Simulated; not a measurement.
Crystal: TiSe2.

```
Se Ti
1.0
     3.53600    0.00000    0.00000
    -1.76800    3.06227    0.00000
     0.00000    0.00000    6.00400
Se Ti
2 1
Cartesian
  1.7680 1.0208 4.4718
  0.0000 2.0415 1.5322
  0.0000 0.0000 0.0000
```

| Property | Result |
| --- | --- |
| Program | unnamed code |
| Task | relaxation of cell and atoms |
| Functional | RPBE |
| Dispersion | D4 |
| Potentials or basis | built-in PAW |
| Cutoff | 420 eV (not typed: the program's choice for these potentials) |
| k mesh | 9 × 9 × 5 |
| Occupations | fermi-dirac, width 0.05 eV |
| Spin | no spin polarisation |

At the start: volume 21.67 Å³/atom.

Q: Where does the relaxation end?

A: It ends after 6 steps and the volume is 20.48 Å³/atom (-5.5 %); space group P-3m1 (No. 164, to 0.05 Å).

The path:
| step | energy change (eV) | largest force (eV/Å) | volume (Å³) |
| --- | --- | --- | --- |
| 1 | 0.0000 | 0.1350 | 65.01 |
| 2 | -0.0252 | 0.0034 | 62.22 |
| 3 | -0.0270 | 0.0270 | 61.33 |
| 4 | -0.0271 | 0.0030 | 61.42 |
| 5 | -0.0271 | 0.0001 | 61.43 |
| 6 | -0.0267 | 0.0002 | 61.43 |

Final structure:
```xyz
3
Lattice="3.4838 0.0000 0.0000 -1.7419 3.0171 0.0000 0.0000 0.0000 5.8446" Properties=species:S:1:pos:R:3 pbc="T T T"
Se    1.7419    1.0057    4.2908
Se    0.0000    2.0114    1.5538
Ti    0.0000    0.0000    0.0000
```

Caveat: the plane-wave basis is chosen anew once the cell has moved, so the energies of steps on either side of that aren't comparable; the PAW data sets come from PBE, with cores solved anew for the run's functional, which leaves a small shift of forces and pressure.

The RPBE+D4 cell relaxation behind this (3 atoms in its input) needed 29 s of wall time on 2 threads of Intel Xeon at 2.5 GHz (Skylake/Cascade Lake), with a peak memory of 0.44 GiB. The command was `dft run input.yaml --threads 2 --pin off --max-ram 5632MiB --backend cpu --events-out ev --progress --plain --runs-dir out`. The host was shared, and the program was a development build.
